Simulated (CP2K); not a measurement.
# SnS (Pnma) in CP2K: settings compared, part 4 of 4

CP2K 2026.2. Earlier steps stand in the parts before.

## (6) Band structure, TB-mBJ

The input, sns_bands.inp:

```
&GLOBAL
  PROJECT sns_bands
  RUN_TYPE ENERGY
  PRINT_LEVEL LOW
&END GLOBAL
&FORCE_EVAL
  METHOD QS
  &DFT
    BASIS_SET_FILE_NAME BASIS_MOLOPT_UZH
    POTENTIAL_FILE_NAME POTENTIAL_UZH
    &MGRID
      CUTOFF 675
      REL_CUTOFF 60
      NGRIDS 5
    &END MGRID
    &QS
      METHOD GPW
      EPS_DEFAULT 1.0E-10
    &END QS
    &KPOINTS
      SCHEME MONKHORST-PACK 3 7 6
      GAMMA_CENTERED T
      SYMMETRY T
      SYMMETRY_BACKEND SPGLIB
    &END KPOINTS
    &SCF
      SCF_GUESS ATOMIC
      EPS_SCF 1.0E-6
      MAX_SCF 100
      ADDED_MOS 22
      CHOLESKY OFF
      EPS_EIGVAL 1.0E-7
      &DIAGONALIZATION ON
        ALGORITHM STANDARD
      &END DIAGONALIZATION
      &MIXING ON
        METHOD BROYDEN_MIXING
        ALPHA 0.4
        BETA 1.5
        NBUFFER 8
      &END MIXING
      &SMEAR ON
        METHOD FERMI_DIRAC
        ELECTRONIC_TEMPERATURE 300.56
      &END SMEAR
    &END SCF
    &XC
      &XC_FUNCTIONAL
        &MGGA_X_TB09
        &END MGGA_X_TB09
        &LDA_C_PW
        &END LDA_C_PW
      &END XC_FUNCTIONAL
    &END XC
    &PRINT
      &KPOINTS ON
      &END KPOINTS
      &MULLIKEN ON
      &END MULLIKEN
      &MO ON
        ENERGIES T
        OCCUPATION_NUMBERS T
        &EACH
          QS_SCF 0
        &END EACH
        ADD_LAST NUMERIC
      &END MO
      &LOWDIN ON
      &END LOWDIN
      &HIRSHFELD ON
        SHAPE_FUNCTION DENSITY
      &END HIRSHFELD
      &BAND_STRUCTURE
        FILE_NAME bands.bs
        ADDED_MOS 4
        &KPOINT_SET
          UNITS B_VECTOR
          NPOINTS 6
          SPECIAL_POINT GAMMA 0.00000000 0.00000000 0.00000000
          SPECIAL_POINT X 0.00000000 0.50000000 0.00000000
          SPECIAL_POINT S 0.00000000 0.50000000 0.50000000
          SPECIAL_POINT Y 0.00000000 0.00000000 0.50000000
          SPECIAL_POINT GAMMA 0.00000000 0.00000000 0.00000000
          SPECIAL_POINT Z 0.50000000 0.00000000 0.00000000
          SPECIAL_POINT U 0.50000000 0.50000000 0.00000000
          SPECIAL_POINT R 0.50000000 0.50000000 0.50000000
          SPECIAL_POINT T 0.50000000 0.00000000 0.50000000
          SPECIAL_POINT Z 0.50000000 0.00000000 0.00000000
        &END KPOINT_SET
        &KPOINT_SET
          UNITS B_VECTOR
          NPOINTS 6
          SPECIAL_POINT Y 0.00000000 0.00000000 0.50000000
          SPECIAL_POINT T 0.50000000 0.00000000 0.50000000
        &END KPOINT_SET
        &KPOINT_SET
          UNITS B_VECTOR
          NPOINTS 6
          SPECIAL_POINT U 0.50000000 0.50000000 0.00000000
          SPECIAL_POINT X 0.00000000 0.50000000 0.00000000
        &END KPOINT_SET
        &KPOINT_SET
          UNITS B_VECTOR
          NPOINTS 6
          SPECIAL_POINT S 0.00000000 0.50000000 0.50000000
          SPECIAL_POINT R 0.50000000 0.50000000 0.50000000
        &END KPOINT_SET
      &END BAND_STRUCTURE
    &END PRINT
  &END DFT
  &SUBSYS
    &CELL
      A 11.2000000000 0.0000000000 0.0000000000
      B 0.0000000000 3.9870000000 0.0000000000
      C 0.0000000000 0.0000000000 4.3340000000
      PERIODIC XYZ
    &END CELL
    &COORD
      Sn  9.8627200000 2.9902500000 3.8147868000
      Sn  6.9372800000 0.9967500000 1.6477868000
      Sn  4.2627200000 2.9902500000 2.6862132000
      Sn  1.3372800000 0.9967500000 0.5192132000
      S   1.6710400000 2.9902500000 2.2567138000
      S   3.9289600000 0.9967500000 0.0897138000
      S   7.2710400000 2.9902500000 4.2442862000
      S   9.5289600000 0.9967500000 2.0772862000
    &END COORD
    &KIND Sn
      BASIS_SET TZVP-MOLOPT-PBE-GTH-q4
      POTENTIAL GTH-PBE-q4
    &END KIND
    &KIND S
      BASIS_SET TZVP-MOLOPT-PBE-GTH-q6
      POTENTIAL GTH-PBE-q6
    &END KIND
    &PRINT
      &ATOMIC_COORDINATES ON
      &END ATOMIC_COORDINATES
      &CELL ON
      &END CELL
    &END PRINT
  &END SUBSYS
  &PRINT
    &FORCES ON
    &END FORCES
  &END PRINT
&END FORCE_EVAL
```

Potentials or basis: POTENTIAL_UZH Sn GTH-PBE-q4, S GTH-PBE-q6; TZVP-MOLOPT-PBE-GTH basis.

On the command line:

```console
> OMP_NUM_THREADS=1 mpirun -n 3 cp2k.psmp -i sns_bands.inp -o sns_bands.out
```

sns_bands.out:

```text

 CP2K| version string:                                       CP2K version 2026.2
 CP2K| Input file name                                             sns_bands.inp

 GLOBAL| Force Environment number                                              1
 GLOBAL| Basis set file name                                    BASIS_MOLOPT_UZH
 GLOBAL| Potential file name                                       POTENTIAL_UZH
 GLOBAL| MM Potential file name                                     MM_POTENTIAL
 GLOBAL| Coordinate file name                                      __STD_INPUT__
 GLOBAL| Method name                                                        CP2K
 GLOBAL| Project name                                                  sns_bands
 GLOBAL| Run type                                                         ENERGY
 GLOBAL| FFT library                                                       FFTW3
 GLOBAL| Diagonalization library                                       ScaLAPACK
 GLOBAL| Cholesky decomposition library                                ScaLAPACK
 GLOBAL| DGEMM library                                                      BLAS
 GLOBAL| Direct generalized diagonalization requested                          F
 GLOBAL| Matrix multiplication library                                 ScaLAPACK
 GLOBAL| Global print level                                                  LOW
 GLOBAL| Total number of message passing processes                             3
 GLOBAL| Number of threads for this process                                    1
 GLOBAL| CPU model name                          Intel(R) Xeon(R) Platinum 8488C

 CELL| Volume [angstrom^3]:                                           193.532170
 CELL| Vector a [angstrom]:      11.200     0.000     0.000   |a| =    11.200000
 CELL| Vector b [angstrom]:       0.000     3.987     0.000   |b| =     3.987000
 CELL| Vector c [angstrom]:       0.000     0.000     4.334   |c| =     4.334000
 CELL| Angle (b,c), alpha [degree]:                                    90.000000
 CELL| Angle (a,c), beta  [degree]:                                    90.000000
 CELL| Angle (a,b), gamma [degree]:                                    90.000000
 CELL| Numerically orthorhombic:                                             YES
 CELL| Periodicity                                                           XYZ

 CELL_REF| Volume [angstrom^3]:                                       193.532170
 CELL_REF| Vector a [angstrom    11.200     0.000     0.000   |a| =    11.200000
 CELL_REF| Vector b [angstrom     0.000     3.987     0.000   |b| =     3.987000
 CELL_REF| Vector c [angstrom     0.000     0.000     4.334   |c| =     4.334000
 CELL_REF| Angle (b,c), alpha [degree]:                                90.000000
 CELL_REF| Angle (a,c), beta  [degree]:                                90.000000
 CELL_REF| Angle (a,b), gamma [degree]:                                90.000000
 CELL_REF| Numerically orthorhombic:                                         YES
 CELL_REF| Periodicity                                                       XYZ

[... 8 lines left out ...]
 TOTAL NUMBERS AND MAXIMUM NUMBERS

  Total number of            - Atomic kinds:                                   2
                             - Atoms:                                          8
                             - Shell sets:                                     8
                             - Shells:                                        56
                             - Primitive Cartesian functions:                 32
                             - Cartesian basis functions:                    144
                             - Spherical basis functions:                    136

  Maximum angular momentum of- Orbital basis functions:                        2
                             - Local part of the GTH pseudopotential:          0
                             - Non-local part of the GTH pseudopotential:      4

 MODULE QUICKSTEP: ATOMIC COORDINATES IN ANGSTROM

   Atom Kind Element         X             Y             Z       Z(eff)     Mass
      1    1 Sn   50      9.862720      2.990250      3.814787   4.0000 118.7100
[... 135 lines left out ...]
  Exchange-correlation energy:                                 -1.91837551120359
  Electronic entropic energy:                                  -0.00000000000101
  Fermi energy:                                                 0.17792451958919

  Total energy:                                               -43.70147623371814
  Total energy (extrapolated to T->0):                        -43.70147623371764

 MO| EIGENVALUES AND OCCUPATION NUMBERS FOR K POINT 1
 MO|
 MO|  Index      Eigenvalue [a.u.]        Eigenvalue [eV]             Occupation
 MO|      1              -0.311404              -8.473728               2.000000
 MO|      2              -0.309487              -8.421571               2.000000
 MO|      3              -0.303151              -8.249154               2.000000
 MO|      4              -0.302315              -8.226410               2.000000
 MO|      5              -0.106504              -2.898121               2.000000
 MO|      6              -0.098590              -2.682777               2.000000
[... 669 lines left out ...]
 MO|     41               0.551926              15.018682               0.000000
 MO|     42               0.566155              15.405865               0.000000
 MO| Sum:                                                              40.000000
 MO| E(Fermi):            0.177925 a.u.          4.841572 eV
 MO| Band gap:            0.104871 a.u.          2.853687 eV

 [... the levels of further k-points ...]

 !-----------------------------------------------------------------------------!
                     Mulliken Population Analysis

 #  Atom  Element  Kind  Atomic population                           Net charge
       1     Sn       1          3.041533                              0.958467
       2     Sn       1          3.041533                              0.958467
       3     Sn       1          3.041533                              0.958467
       4     Sn       1          3.041533                              0.958467
       5     S        2          6.958467                             -0.958467
       6     S        2          6.958467                             -0.958467
       7     S        2          6.958467                             -0.958467
       8     S        2          6.958467                             -0.958467
 # Total charge                             40.000000                  0.000000

 !-----------------------------------------------------------------------------!

 !-----------------------------------------------------------------------------!
                           Hirshfeld Charges

  #Atom  Element  Kind  Ref Charge     Population                    Net charge
      1       Sn     1       4.000          3.739                         0.261
      2       Sn     1       4.000          3.739                         0.261
      3       Sn     1       4.000          3.739                         0.261
      4       Sn     1       4.000          3.739                         0.261
      5       S      2       6.000          6.261                        -0.261
      6       S      2       6.000          6.261                        -0.261
      7       S      2       6.000          6.261                        -0.261
      8       S      2       6.000          6.261                        -0.261

  Total Charge                                                           -0.000
 !-----------------------------------------------------------------------------!

 LOWDIN POPULATION ANALYSIS

 #  Atom  Element  Kind  Atomic population                           Net charge
       1     Sn       1          3.765884                              0.234116
       2     Sn       1          3.764686                              0.235314
       3     Sn       1          3.764686                              0.235314
       4     Sn       1          3.765884                              0.234116
       5     S        2          6.235270                             -0.235270
       6     S        2          6.234160                             -0.234160
       7     S        2          6.234160                             -0.234160
       8     S        2          6.235270                             -0.235270
 # Total charge                             40.000000                  0.000000

 KPOINTS| Band Structure Calculation
 KPOINTS| Number of k-point sets                                               4
 KPOINTS| Number of added MOs/bands                                            4
 KPOINTS| Number of k-points in set    1                                      55
 KPOINTS| In units of b-vector [2pi/Bohr]
 KPOINTS| Special point     1       GAMMA     0.000000     0.000000     0.000000
 KPOINTS| Special point     2           X     0.000000     0.500000     0.000000
 KPOINTS| Special point     3           S     0.000000     0.500000     0.500000
 KPOINTS| Special point     4           Y     0.000000     0.000000     0.500000
 KPOINTS| Special point     5       GAMMA     0.000000     0.000000     0.000000
 KPOINTS| Special point     6           Z     0.500000     0.000000     0.000000
 KPOINTS| Special point     7           U     0.500000     0.500000     0.000000
 KPOINTS| Special point     8           R     0.500000     0.500000     0.500000
 KPOINTS| Special point     9           T     0.500000     0.000000     0.500000
 KPOINTS| Special point    10           Z     0.500000     0.000000     0.000000
 KPOINTS| Number of k-points in set    2                                       7
 KPOINTS| In units of b-vector [2pi/Bohr]
 KPOINTS| Special point     1           Y     0.000000     0.000000     0.500000
 KPOINTS| Special point     2           T     0.500000     0.000000     0.500000
 KPOINTS| Number of k-points in set    3                                       7
 KPOINTS| In units of b-vector [2pi/Bohr]
 KPOINTS| Special point     1           U     0.500000     0.500000     0.000000
 KPOINTS| Special point     2           X     0.000000     0.500000     0.000000
 KPOINTS| Number of k-points in set    4                                       7
 KPOINTS| In units of b-vector [2pi/Bohr]
 KPOINTS| Special point     1           S     0.000000     0.500000     0.500000
 KPOINTS| Special point     2           R     0.500000     0.500000     0.500000

 ENERGY| Total FORCE_EVAL ( QS ) energy [hartree]            -43.701476233718139
```

Run time: 1.7 min. Hardware: 3 MPI ranks of Intel Xeon Platinum 8488C (Sapphire Rapids), shared host.

What came out:

- Band gap on the k mesh: 1.12 eV, indirect (least direct gap 1.23 eV)
- Band gap along the path: 0.97 eV, indirect (least direct gap 1.22 eV)
- Mulliken charges: Sn +0.96; S -0.96 e
- Hirshfeld charges: Sn +0.26; S -0.26 e

Levels at the corners of the path, in eV from the valence-band top:
```
point  band 16  band 17  band 18  band 19  band 20  band 21  band 22  band 23  band 24  band 25
    Γ    -2.46    -2.26    -1.29    -1.03    -0.69     1.05     3.29     3.37     3.40     3.58
    X    -2.43    -1.12    -1.12    -1.08    -1.08     1.42     1.42     1.85     1.85     2.34
    S    -3.66    -2.59    -2.59    -1.67    -1.67     2.93     2.93     3.13     3.13     4.98
    Y    -2.18    -1.10    -1.10    -0.09    -0.09     1.68     1.68     2.13     2.13     2.31
    Γ    -2.46    -2.26    -1.29    -1.03    -0.69     1.05     3.29     3.37     3.40     3.58
    Z    -2.51    -2.47    -2.47    -0.80    -0.80     2.79     2.79     3.08     3.08     4.29
    U    -2.76    -1.20    -1.20    -1.20    -1.20     1.80     1.80     1.80     1.80     2.77
    R    -4.17    -1.87    -1.87    -1.87    -1.87     2.84     2.84     2.84     2.84     4.78
    T    -2.57    -0.97    -0.97    -0.07    -0.07     1.63     1.63     2.10     2.10     2.34
    Z    -2.51    -2.47    -2.47    -0.80    -0.80     2.79     2.79     3.08     3.08     4.29
    Y    -2.18    -1.10    -1.10    -0.09    -0.09     1.68     1.68     2.13     2.13     2.31
    T    -2.57    -0.97    -0.97    -0.07    -0.07     1.63     1.63     2.10     2.10     2.34
    U    -2.76    -1.20    -1.20    -1.20    -1.20     1.80     1.80     1.80     1.80     2.77
    X    -2.43    -1.12    -1.12    -1.08    -1.08     1.42     1.42     1.85     1.85     2.34
    S    -3.66    -2.59    -2.59    -1.67    -1.67     2.93     2.93     3.13     3.13     4.98
    R    -4.17    -1.87    -1.87    -1.87    -1.87     2.84     2.84     2.84     2.84     4.78
```

Caveat: Mulliken charges move with the basis; this is a model potential without an energy functional, so only levels have meaning; the potentials were made for another functional, which shifts forces and pressure; spin-orbit coupling is left out, which moves the levels of the heavy elements; the mesh misses the band edges, which the band path finds closer together; the basis of atomic orbitals isn't converged, which shifts pressures, moduli and gaps.

## (7) The runs side by side

```tsv
level	potentials or basis	smearing	EPS_DEFAULT	NGRIDS	points a segment of the path (NPOINTS)	bands added on the path	CUTOFF of the grids	gap on the mesh (eV)	pressure (GPa)	largest force (eV/Å)
PBE	POTENTIAL_UZH Sn GTH-PBE-q4, S GTH-PBE-q6; TZVP-MOLOPT-PBE-GTH basis	fermi-dirac 0.1 eV	1.0E-9	4	8	2	450 Ry	0.97	3.5	0.28
LDA	GTH_POTENTIALS Sn GTH-PADE-q4, S GTH-PADE-q6; TZVP-MOLOPT-PBE-GTH basis	fermi-dirac 0.05 eV	1.0E-9	4	8	6	450 Ry	0.94	-2.2	0.10
PBEsol	POTENTIAL_UZH Sn GTH-PBE-q4, S GTH-PBE-q6; TZVP-MOLOPT-PBE-GTH basis	fermi-dirac 0.05 eV	1.0E-9	4	8	6	450 Ry	0.87	1.9	0.36
r2SCAN	POTENTIAL_UZH Sn GTH-SCAN-q4, S GTH-SCAN-q6; TZVP-MOLOPT-SCAN-GTH basis	fermi-dirac 0.01 eV	1.0E-9	4	10	4	675 Ry	1.11	-1.2	0.26
TB-mBJ	POTENTIAL_UZH Sn GTH-PBE-q4, S GTH-PBE-q6; TZVP-MOLOPT-PBE-GTH basis	fermi-dirac 0.0259 eV	1.0E-10	5	6	4	675 Ry	1.12	-	-
```

Alike in all rows: task band structure; no spin polarisation; cell as given; k mesh 3 × 7 × 6.

Caveats: spin-orbit coupling is left out, which moves the levels of the heavy elements; the mesh misses the band edges, which the band path finds closer together; the basis of atomic orbitals isn't converged, which shifts pressures, moduli and gaps; the potentials were made for another functional, which shifts forces and pressure (some runs); this is a model potential without an energy functional, so only levels have meaning (some runs).

Total energies depend on the potentials used, so only differences within one code and one set of settings carry meaning.

## (8) Against experiment

Step 2. A measured gap of SnS is 1.09 eV (indirect; 300 K; “Linear dichroism of the optical properties of SnS and SnSe van der Waals crystals”, 2024, arxiv:2409.17412); the calculated 0.78 eV misses it by -0.31 eV. 2 values of this kind are on record (1.09 to 1.16 eV); this one was drawn at random. Spin-orbit coupling on Sn is left out. The value is that of PBE in an atomic basis (POTENTIAL_UZH Sn GTH-PBE-q4, S GTH-PBE-q6; TZVP-MOLOPT-PBE-GTH basis), whose error adds to the functional's,, without temperature or zero-point motion. Semilocal functionals fall short of measured gaps as a rule.

Step 3. A measured gap of SnS is 1.16 eV (indirect; 20 K; “Linear dichroism of the optical properties of SnS and SnSe van der Waals crystals”, 2024, arxiv:2409.17412); the calculated 0.75 eV misses it by -0.41 eV. 2 values of this kind are on record (1.09 to 1.16 eV); this one was drawn at random. Spin-orbit coupling on Sn is left out. The value is that of LDA in an atomic basis (GTH_POTENTIALS Sn GTH-PADE-q4, S GTH-PADE-q6; TZVP-MOLOPT-PBE-GTH basis), whose error adds to the functional's,, without temperature or zero-point motion. Semilocal functionals fall short of measured gaps as a rule.

Step 4. Measured gap of SnS: 1.09 eV (indirect; 300 K; “Linear dichroism of the optical properties of SnS and SnSe van der Waals crystals”, 2024, arxiv:2409.17412). This calculation gives 0.69 eV (-0.40 eV). 2 values of this kind are on record (1.09 to 1.16 eV); this one was drawn at random. Spin-orbit coupling on Sn is left out. The value is that of PBEsol in an atomic basis (POTENTIAL_UZH Sn GTH-PBE-q4, S GTH-PBE-q6; TZVP-MOLOPT-PBE-GTH basis), whose error adds to the functional's,, without temperature or zero-point motion. Semilocal functionals fall short of measured gaps as a rule.

Step 5. A measured gap of SnS is 1.09 eV (indirect; 300 K; “Linear dichroism of the optical properties of SnS and SnSe van der Waals crystals”, 2024, arxiv:2409.17412); the calculated 0.96 eV misses it by -0.13 eV. 2 values of this kind are on record (1.09 to 1.16 eV); this one was drawn at random. Spin-orbit coupling on Sn is left out. The value is that of r2SCAN in an atomic basis (POTENTIAL_UZH Sn GTH-SCAN-q4, S GTH-SCAN-q6; TZVP-MOLOPT-SCAN-GTH basis), whose error adds to the functional's,, without temperature or zero-point motion.

Step 6. A measured gap of SnS is 1.09 eV (indirect; 300 K; “Linear dichroism of the optical properties of SnS and SnSe van der Waals crystals”, 2024, arxiv:2409.17412); the calculated 0.97 eV misses it by -0.12 eV. 2 values of this kind are on record (1.09 to 1.16 eV); this one was drawn at random. Spin-orbit coupling on Sn is left out. The value is that of TB-mBJ in an atomic basis (POTENTIAL_UZH Sn GTH-PBE-q4, S GTH-PBE-q6; TZVP-MOLOPT-PBE-GTH basis), whose error adds to the functional's,, without temperature or zero-point motion.
